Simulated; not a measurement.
# Molecular dynamics of Al₂HgS₄

Method: PBEsol, scalar-relativistic; no spin polarisation; PAW, 420 eV, 3×3×3 k-mesh, Gaussian smearing of 0.05 eV; PAW files: the program's generated set soft_2.

The chain of runs began from a cell as deposited in COD, expanded in volume.

A 1×1×2 supercell of the relaxed crystal (14 atoms) starts from its ideal positions with Maxwell–Boltzmann velocities for 900 K; NVE (no thermostat), time step 1.5 fs.

```yaml
crystal:
  lattice:
    - [-2.750035102, 2.750035102, 5.116246148]
    - [2.750035102, -2.750035102, 5.116246148]
    - [5.5000702039, 5.5000702039, -10.2324922959]
  atoms:
    - { symbol: Al, position: [0.5, 0.5, 0.0] }
    - { symbol: Al, position: [0.75, 0.25, 0.25] }
    - { symbol: Hg, position: [0.0, 1.0, 0.0] }
    - { symbol: S, position: [0.4093151008, 0.4084572811, 0.2716323019] }
    - { symbol: S, position: [0.5915427189, 0.1348073227, 0.0004289099] }
    - { symbol: S, position: [0.8651926773, 0.866050497, 0.2283676981] }
    - { symbol: S, position: [0.133949503, 0.5906848992, 0.4995710901] }
    - { symbol: Al, position: [0.5, 0.5, 0.5] }
    - { symbol: Al, position: [0.75, 0.25, 0.75] }
    - { symbol: Hg, position: [0.0, 1.0, 0.5] }
    - { symbol: S, position: [0.4093151008, 0.4084572811, 0.7716323019] }
    - { symbol: S, position: [0.5915427189, 0.1348073227, 0.5004289099] }
    - { symbol: S, position: [0.8651926773, 0.866050497, 0.7283676981] }
    - { symbol: S, position: [0.133949503, 0.5906848992, 0.9995710901] }
basis:
  ecutwfc: 420
  ecutrho_ratio: 4
kpoints:
  mp_grid: { grid: [3, 3, 3] }
hamiltonian:
  xc: pbesol
scf:
  occupations: { method: gaussian, width: 0.05 }
output:
  forces: true
  stress: true
  eigenvalues: true
md:
  timestep: 1.5
  n_steps: 20
  ensemble: nve
  temperature: 900
  initial_velocities: maxwell_boltzmann
  seed: 312460
```

Launched as:
```sh
dft run input.yaml --threads 8 --pin off --max-ram 12288MiB --backend cpu --events-out ev --progress --plain --runs-dir out
```

Question: How do temperature, potential energy and pressure develop over the first steps?

Answer: Kinetic energy flows into the lattice: the temperature goes from 900 K to a minimum of 252 K at 25.5 fs and stands at 279 K after 30 fs, with the potential energy 75 meV/atom over the start. All atoms start at the bottom of their wells, so equipartition hands about half of the kinetic energy to the potential: the mean over the second half of the steps is 313 K against 450 K for an even split. The run is far too short for thermal averages. The temperature counts 3N − 3 degrees of freedom, and the pressure holds the kinetic part.

| t (fs) | T (K) | E_pot − E_pot(0) (meV/atom) | P (GPa) | rms shift (Å) | drift of the conserved energy (meV/atom) |
| --- | --- | --- | --- | --- | --- |
| 0.0 | 900 | 0.0 | 0.58 | 0.000 | 0.00 |
| 1.5 | 894 | 0.7 | 0.70 | 0.012 | 0.00 |
| 3.0 | 875 | 3.0 | 0.84 | 0.024 | 0.01 |
| 4.5 | 846 | 6.5 | 0.99 | 0.035 | 0.02 |
| 6.0 | 806 | 11.3 | 1.15 | 0.046 | 0.03 |
| 7.5 | 758 | 17.1 | 1.32 | 0.057 | 0.05 |
| 9.0 | 704 | 23.6 | 1.48 | 0.068 | 0.06 |
| 10.5 | 645 | 30.7 | 1.65 | 0.078 | 0.08 |
| 12.0 | 584 | 38.0 | 1.81 | 0.088 | 0.10 |
| 13.5 | 524 | 45.3 | 1.97 | 0.096 | 0.12 |
| 15.0 | 466 | 52.2 | 2.11 | 0.105 | 0.13 |
| 16.5 | 412 | 58.7 | 2.24 | 0.112 | 0.14 |
| 18.0 | 365 | 64.4 | 2.35 | 0.119 | 0.15 |
| 19.5 | 325 | 69.2 | 2.45 | 0.126 | 0.16 |
| 21.0 | 294 | 73.0 | 2.52 | 0.131 | 0.16 |
| 22.5 | 271 | 75.7 | 2.58 | 0.136 | 0.16 |
| 24.0 | 257 | 77.3 | 2.61 | 0.140 | 0.16 |
| 25.5 | 252 | 77.9 | 2.63 | 0.144 | 0.16 |
| 27.0 | 254 | 77.6 | 2.63 | 0.147 | 0.15 |
| 28.5 | 264 | 76.5 | 2.61 | 0.150 | 0.14 |
| 30.0 | 279 | 74.7 | 2.57 | 0.152 | 0.13 |

Question: At t = 28.5 fs the atoms stand as follows. Give the forces (eV/Å).
```xyz
14
Lattice="-2.750 2.750 5.116 2.750 -2.750 5.116 5.500 5.500 -10.232" Properties=species:S:1:pos:R:3 pbc="T T T"
Al   -0.061    0.097    5.126
Al    0.036    2.729    2.497
Hg    2.717   -2.698    5.110
S     1.417    1.513    1.296
S    -1.253    1.314    3.716
S     1.346    1.191    6.488
S     4.050    1.596   -1.369
Al    2.621    2.786   -0.026
Al    2.672    5.418   -2.642
Hg    5.564   -0.049    0.004
S     4.382    4.391   -3.508
S     1.491    4.109   -1.366
S     3.932    3.807    1.442
S     6.637    4.034   -6.554
```

Answer: 
```tsv
atom	Fx	Fy	Fz
Al1	0.52	-1.15	-0.32
Al2	0.37	0.64	1.16
Hg3	-0.55	-0.57	-0.06
S4	0.31	-0.63	0.61
S5	-0.04	-0.04	-0.11
S6	-0.36	0.78	-0.11
S7	-0.50	-0.87	-0.26
Al8	1.05	-0.43	-0.44
Al9	0.53	0.05	0.10
Hg10	-0.35	1.09	0.47
S11	-0.05	-1.17	-1.28
S12	-0.54	-1.13	-0.21
S13	-0.23	1.56	-0.62
S14	-0.17	1.86	1.08
```

These numbers lack spin–orbit coupling.

Cost: the run behind this (14 atoms in its input) took 2.1 min of wall time on 8 threads (processor not recorded). The program was a development build.
